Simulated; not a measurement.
## Zr2BN: density of states with PBEsol

Crystal: Zr2BN.

```
Zr N B
1.0
     1.66778    0.96289    5.53544
    -1.66778    0.96289    5.53544
     0.00000   -1.92579    5.53544
Zr N B
2 1 1
Direct
  0.74754 0.74754 0.74754
  0.25246 0.25246 0.25246
  0.00000 0.00000 0.00000
  0.50000 0.50000 0.50000
```

The cell comes from a database or a generator and needn't be the stable form of this composition.

| Property | Result |
| --- | --- |
| Program | unnamed code |
| Task | density of states |
| Functional | PBEsol |
| Potentials or basis | all-electron PAW datasets made for the crystal |
| Cutoff | 300 eV (chosen from the basis error) |
| k mesh | 9 × 9 × 9 |
| Occupations | fermi-dirac, width 0.05 eV |
| Spin | no spin polarisation |

```yaml
Pressure: -5.3 GPa
Largest_force: 0.264 eV/Å
Band_gap_on_the_k_mesh: none (metal or under the smearing width)
```

Forces on the atoms (eV/Å):
```
Zr   0.000  0.000 -0.264
Zr   0.000  0.000  0.264
N    0.000  0.000  0.000
B    0.000  0.000  0.000
```

Stress tensor (GPa, compression positive):
```
-5.41  0.00  0.00
 0.00 -5.41  0.00
 0.00  0.00 -5.16
```

Levels at points of the mesh, in eV from the Fermi level:
| k point | band 12 | band 13 | band 14 | band 15 | band 16 | band 17 | band 18 |
| --- | --- | --- | --- | --- | --- | --- | --- |
| (0.00, 0.00, 0.00) | -3.90 | -3.90 | 0.22 | 0.61 | 0.78 | 0.78 | 1.08 |

States per cell in windows of 0.5 eV (zero at the Fermi level; states under -8 eV left out):
```tsv
from (eV)	total
-8.0	0.02
-7.5	0.25
-7.0	0.60
-6.5	0.79
-6.0	0.39
-5.5	0.71
-5.0	1.14
-4.5	1.62
-4.0	2.48
-3.5	0.00
-3.0	0.33
-2.5	1.54
-2.0	1.78
-1.5	0.97
-1.0	1.02
-0.5	0.33
0.0	0.53
0.5	0.76
1.0	0.56
1.5	0.91
2.0	0.95
2.5	1.14
3.0	1.16
3.5	1.36
4.0	0.66
4.5	0.00
```

Wall time 12 s on 2 threads of Arm Neoverse V1, on a shared host, peak memory 0.63 GiB.

Caveat: the program warned that the printed levels may be off, so bands, gaps and densities of states are rough.
